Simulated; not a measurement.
# ZrO2 with a defect (As on an O site): a single-point run

Aim: the field gradients at the nuclei of ZrO2 with a defect (As on an O site), from a sound single-point run.

Program: an electronic-structure code. Level of theory: Kohn-Sham DFT, with the functional, basis and potentials that each input names (as first typed). These are calculated values, not measurements.

## Step 1: Starting point

Symmetry: P1, No. 1, triclinic system. The conventional cell has a = 6.791 Å, b = 7.319 Å, c = 7.319 Å, α = 90.59°, β = 116.46°, γ = 116.46°. Zr (site symmetry 1) is surrounded by 1 As at 2.05 Å and 6 O at 2.06 to 2.27 Å. Zr (site symmetry 1) is surrounded by 7 O at 2.05 to 2.27 Å. Around Zr (site symmetry 1) lie 6 O at 2.05 to 2.27 Å and 1 As at 2.06 Å. Zr (site symmetry 1) is surrounded by 6 O at 2.05 to 2.27 Å and 1 As at 2.16 Å. Only part of the 24 independent sites is listed.

The input asks for a charge of -1 e on the cell.

Structure file:

```xyz
24
Lattice="-0.8478 5.2023 5.2552 4.3009 0.0000 5.2552 5.1487 5.2023 0.0000" Properties=species:S:1:pos:R:3 pbc="T T T"
Zr    0.3971    5.4088    6.3535
Zr    5.5458    5.4088    6.3535
Zr    3.4799    2.8077    1.5293
Zr    7.7809    8.0100    6.7844
Zr    3.0560    4.9958    4.1568
Zr    8.2047    4.9958    4.1568
Zr    0.8210    2.3946    3.7259
Zr    5.1219    7.5969    8.9811
O     1.9055    3.9324    2.5183
O     6.2065    9.1347    7.7734
O     1.9715    6.5336    5.3645
O     7.1202    6.5336    5.3645
O     2.3954    1.2699    2.7369
O     6.6964    6.4722    7.9920
O     1.4816    3.8710    5.1459
O     6.6303    3.8710    5.1459
As    0.0637    1.7246    1.8199
O     4.3647    6.9269    7.0750
O     4.6611    4.3257    0.8077
O     3.8133    4.3257    6.0629
O     4.2372    3.4777    3.4353
O     8.5381    8.6800    8.6905
O     4.7886    6.0789    4.4474
O     3.9408    6.0789    9.7026
```

## Step 2: The calculation

input.yaml

```yaml
crystal:
  lattice:
    - [-0.8477618041, 5.2023, 5.2551587544]
    - [4.3009381959, 0.0, 5.2551587544]
    - [5.1487, 5.2023, 0.0]
  atoms:
    - { symbol: Zr, position: [0.98625, 0.22275, 0.05345] }
    - { symbol: Zr, position: [0.48625, 0.72275, 0.55345] }
    - { symbol: Zr, position: [0.05345, 0.23755, 0.48625] }
    - { symbol: Zr, position: [0.55345, 0.73755, 0.98625] }
    - { symbol: Zr, position: [0.51375, 0.27725, 0.44655] }
    - { symbol: Zr, position: [0.01375, 0.77725, 0.94655] }
    - { symbol: Zr, position: [0.44655, 0.26245, 0.01375] }
    - { symbol: Zr, position: [0.94655, 0.76245, 0.51375] }
    - { symbol: O, position: [0.39305, 0.08615, 0.36285] }
    - { symbol: O, position: [0.89305, 0.58615, 0.86285] }
    - { symbol: O, position: [0.86285, 0.15795, 0.39305] }
    - { symbol: O, position: [0.36285, 0.65795, 0.89305] }
    - { symbol: O, position: [0.10695, 0.41385, 0.13715] }
    - { symbol: O, position: [0.60695, 0.91385, 0.63715] }
    - { symbol: O, position: [0.63715, 0.34205, 0.10695] }
    - { symbol: O, position: [0.13715, 0.84205, 0.60695] }
    - { symbol: As, position: [0.3042, 0.0421, 0.0273] }
    - { symbol: O, position: [0.8042, 0.5421, 0.5273] }
    - { symbol: O, position: [0.0273, 0.1264, 0.8042] }
    - { symbol: O, position: [0.5273, 0.6264, 0.3042] }
    - { symbol: O, position: [0.1958, 0.4579, 0.4727] }
    - { symbol: O, position: [0.6958, 0.9579, 0.9727] }
    - { symbol: O, position: [0.4727, 0.3736, 0.6958] }
    - { symbol: O, position: [0.9727, 0.8736, 0.1958] }
total_charge: -1
kpoints:
  mp_grid: { grid: [3, 3, 3] }
scf:
  occupations: { method: fermi_dirac, width: 0.01 }
  max_iter: 100
hamiltonian:
  xc: pbe
  pseudopotentials: { kind: paw }
  hubbard: { sites: [{ species: Zr, l: d, u_eff: 40.0 }] }
output:
  forces: true
  stress: true
  populations: true
  efg:
    quadrupole_moments_barn: { Zr: -0.176, O: -0.02558, As: 0.311 }
    contact_densities: true
```

The run is started by

```bash
dft run input.yaml --threads 1 --pin off --max-ram 3072MiB --backend cpu --events-out ev --progress --plain --runs-dir out
```

The program printed, shortened:

```text
Warning: RAYON_NUM_THREADS=1 ignored (pool sized by the plan → 1); use --threads N
Zr: projections on atomic orbitals take those of the free atom [Ar 3d10] 4s2 4p6 4d2 5s2, of charge +0.00 (hamiltonian.pseudopotentials.projection_atoms); the dataset's partial waves leave at most 4.4e-6 of an orbital's norm unspanned inside its sphere
O: projections on atomic orbitals take those of the free atom [He] 2s2 2p4, of charge +0.00 (hamiltonian.pseudopotentials.projection_atoms); the dataset's partial waves leave at most 1.9e-8 of an orbital's norm unspanned inside its sphere
As: projections on atomic orbitals take those of the free atom [Ar] 3d10 4s2 4p3, of charge +0.00 (hamiltonian.pseudopotentials.projection_atoms); the dataset's partial waves leave at most 1.7e-6 of an orbital's norm unspanned inside its sphere
Zr: output.efg is read without spin–orbit coupling, which moves field gradients at and beside such atoms by some per cent and up to a factor of two; PAW files take it under magnetization.noncollinear and magnetization.spin_orbit
[...]
Pseudopotentials: kind: paw
Pseudopotential: Zr, paw, valence charge 12, recommended cutoff 420 eV (normal), Zr.paw
Pseudopotential: O, paw, valence charge 6, recommended cutoff 420 eV (normal), O.paw
Pseudopotential: As, paw, valence charge 15, recommended cutoff 420 eV (normal), As.paw
Functional definition: PBE
[...]
Crystal: 24 atoms, lattice volume = 281.520 Å³
[...]
            electrostatic potential = -633.575852 V   contact ρ = 2156.842594 e/Å³
[...]
            electrostatic potential = -633.356181 V   contact ρ = 2157.051259 e/Å³
[...]
            electrostatic potential = -4526.277574 V   contact ρ = 235514.992346 e/Å³
[...]
            electrostatic potential = -634.295442 V   contact ρ = 2156.997182 e/Å³
[...]
            electrostatic potential = -634.618269 V   contact ρ = 2157.350862 e/Å³
[...]
            electrostatic potential = -634.602668 V   contact ρ = 2157.250596 e/Å³
[...]
            electrostatic potential = -634.364130 V   contact ρ = 2156.943618 e/Å³
[...]
            electrostatic potential = -634.704546 V   contact ρ = 2157.730733 e/Å³
[...]
            electrostatic potential = -634.642367 V   contact ρ = 2157.311591 e/Å³
[...]
            electrostatic potential = -634.665778 V   contact ρ = 2157.480992 e/Å³
--- Band table (eV; the first three rows and the last of 14) ---
[...]
Occupation matrices written to <dir>
--- Löwdin populations: 24 sites ---
  site symbol       q [e]
     0     Zr      9.1983
     1     Zr      9.0298
     2     Zr      9.0310
     3     Zr      9.1885
     4     Zr      9.0285
     5     Zr      9.0377
     6     Zr      9.1501
     7     Zr      9.0308
     8      O      7.3437
     9      O      7.3361
    10      O      7.3456
    11      O      7.3400
    12      O      7.3433
    13      O      7.3432
    14      O      7.3233
    15      O      7.3477
    16     As     16.7251
    17      O      7.3381
    18      O      7.3280
    19      O      7.3281
    20      O      7.3379
    21      O      7.3307
    22      O      7.3334
    23      O      7.3309
  spilling = 0.012525 (of n_electrons = 202.000000)
```

It took 3.3 min on 1 thread of Arm Neoverse V1, shared host; peak memory 0.99 GiB.

## Step 3: A second look at the input

The run converged and reported no error, with warnings (gradients without spin orbit). It gives a pressure of 112 GPa and a largest force of 19.5 eV/Å, which is large; a structure far from rest gives such values too, whatever the setting.

Look at the input: hamiltonian.hubbard.sites is [{species: Zr, l: d, u_eff: 40.0}]. A U of this value distorts the shell's occupations and the levels near the Fermi energy.

To check: delete hamiltonian.hubbard.sites.

## Step 4: Second run, to compare

Level of this run: DFT, PBE, plane-wave PAW, default files, scalar-relativistic.

Other changes include scf.max_iter.

input.yaml, as its differences from that of step 2:

```diff
@@ -35,3 +35,2 @@
   occupations: { method: fermi_dirac, width: 0.01 }
-  max_iter: 100
 hamiltonian:
@@ -39,3 +38,2 @@
   pseudopotentials: { kind: paw }
-  hubbard: { sites: [{ species: Zr, l: d, u_eff: 40.0 }] }
 output:
```

The run is started by

```bash
dft run input.yaml --threads 1 --pin off --max-ram 3072MiB --backend cpu --events-out ev --progress --plain --runs-dir out
```

Excerpt of the output:

```text
[...]
Basis set: ecut = 420 eV, 5507 PW (Γ), exchange–correlation on 100×96×100 points (8 copies of the dense FFT grid, shifted against one another)
[...]
k-points: 14 of 27 (time reversal used)
[...]
SCF iter   1: F=—  HF=-46854.956460 eV  |F-HF|=—  |Δ(HF+E_count)|=         —  Δρ=1.16e-2  dr2=3.35e-1  ethr=1.77e-3  ⟨swp⟩=5.5  Hψ=6447  notcnv=0  defer=163
preconditioner: auto → Resta (q_TF=auto, 2.581 Å⁻¹)  ε∞=4.2  [insulator: Δε(μ)=2.188 eV  Ē_g=16.510 eV  σ=0.010 eV  W_gap=1.00  n_scr=76 (ndim 8)  ℏωp=29.4 eV  f_vac=0.024  D(μ)=0.00/eV (n_scr^D=0)  ε∞_Penn≈4.2]
SCF iter   2: F=—  HF=-46854.872108 eV  |F-HF|=—  |Δ(HF+E_count)|=   8.44e-2  Δρ=4.70e-3  dr2=5.31e-2  ethr=1.66e-4  ⟨swp⟩=2.0  Hψ=2776  notcnv=0  defer=240
[...]
SCF iter   8: F=—  HF=-46854.860512 eV  |F-HF|=—  |Δ(HF+E_count)|=   3.48e-6  Δρ=1.07e-5  dr2=4.48e-7  ethr=2.00e-9  ⟨swp⟩=2.0  Hψ=2812  notcnv=0  defer=240
SCF iter   9: F=-46854.860513 eV  HF=-46854.860513 eV  |F-HF|=2.30e-8  |Δ(HF+E_count)|=   2.89e-7  Δρ=4.84e-6  dr2=6.70e-8  ethr=4.95e-11  ⟨swp⟩=11.0  Hψ=7920  notcnv=0
[...]
SCF converged after 9 iterations
Free energy (F): -46854.860513 eV
[...]
E sigma→0 (E₀):  -46854.860513 eV
Fermi energy:    13.836991 eV
[...]
  P = ⅓ Tr σ = 21.3250 GPa (213.250 kbar)
[...]
```

Wall time 1.9 min (1 thread of Arm Neoverse V1, shared host); peak memory 0.75 GiB.

Like atoms gathered into sites: 11 of 24, those nearest the defect, the farthest of each element and the two largest gradients.

```
site  atoms  distance from the defect (Å)  V_zz (10²¹ V/m²)     η     C_Q (MHz)
  As     17                          0.00              20.6  0.73    155 (⁷⁵As)
 Zr1      1                          2.05             -7.52  0.32   32.0 (⁹¹Zr)
 Zr4      4                          2.06            -10.00  0.63   42.5 (⁹¹Zr)
 Zr7      7                          2.16             -7.23  0.97   30.8 (⁹¹Zr)
 O13     13                          2.55              1.34  0.68  -0.826 (¹⁷O)
 O22     22                          2.58              1.22  0.89  -0.755 (¹⁷O)
 O23     23                          2.79              1.24  0.49  -0.768 (¹⁷O)
 O24     24                          2.79             -1.47  0.88   0.909 (¹⁷O)
 O19     19                          2.85             -1.06  0.88   0.657 (¹⁷O)
 Zr2      2                          3.94              5.47  0.12  -23.3 (⁹¹Zr)
 O18     18                          5.15              1.14  0.76  -0.706 (¹⁷O)
```

C_Q = eQV_zz/h, which is 24.18 MHz for Q = 1 b and V_zz = 10²¹ V/m²; η = (V_xx − V_yy)/V_zz. Quadrupole moments are those of Pyykkö's year-2017 table.

```
       run     ending                                        energy change  pressure (GPa)  gap (eV)  force (eV/Å)  cycles     time
 first try  converged  +7.65 eV/atom (U changed: no physical gain or loss)           112.3      2.29         19.46      11  3.3 min
second try  converged                                                    0            21.3      2.04         12.36       9  1.9 min
```

## Step 5: Summary of results

| quantity | value |
| --- | --- |
| first try | converged, 11 SCF cycles |
| fault in the input | unphysical U |
| second try | converged, 9 SCF cycles |
| energy (zero set by the potentials) | -46854.8605 eV |
| pressure | 21.33 GPa |
| gap on the mesh | 2.04 eV |
| largest force | 12.361 eV/Å |
| largest V_zz in size | 20.6 × 10²¹ V/m² at As |

In words: Both runs converge, but their results differ; on mending, the pressure goes from 112.3 to 21.3 GPa, the gap on the mesh goes from 2.29 to 2.04 eV, the largest force goes from 19.46 to 12.36 eV/Å. Only the second answers the question as it was meant. The largest force in the second run is 12.361 eV/Å, so the atoms are not at their relaxed places.
